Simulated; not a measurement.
Crystal: ZnCdO2.

```xyz
4
Lattice="3.4464 0.0000 0.0000 -1.7232 2.9847 0.0000 0.0000 0.0000 5.7053" Properties=species:S:1:pos:R:3 pbc="T T T"
Cd    1.7232    0.9949    2.7981
Zn    0.0000    0.0000    5.6878
O     0.0000    0.0000    3.7120
O     1.7232    0.9949    0.5591
```

The cell comes from a database or a generator and needn't be the stable form of this composition.

Base run:

| Quantity | Value |
| --- | --- |
| Program | unnamed code |
| Functional | LDA |
| Potentials or basis | all-electron LAPW, scalar-relativistic |
| Cutoff | 395 eV (chosen from the basis error) |
| Basis error allowed | 0.002 eV/atom |
| k mesh | 9 × 9 × 5 |
| Occupations | fermi-dirac, width 0.05 eV |
| Spin | no spin polarisation |

Its results: pressure -10.7 GPa; largest force 0.192 eV/Å.

**Question.** The run is repeated on the same cell with these changes: functional from LDA to r2SCAN. What comes out?

**Answer.** Pressure -5.9 GPa; largest force 0.164 eV/Å.

Wall-clock times with 4 atoms in the input: LDA band structure, 57 s; r2SCAN band structure, 58 s. They ran on 2 threads of Arm Neoverse V2. This isn't a like-for-like benchmark. The hosts were shared with other jobs. The program was a development build.
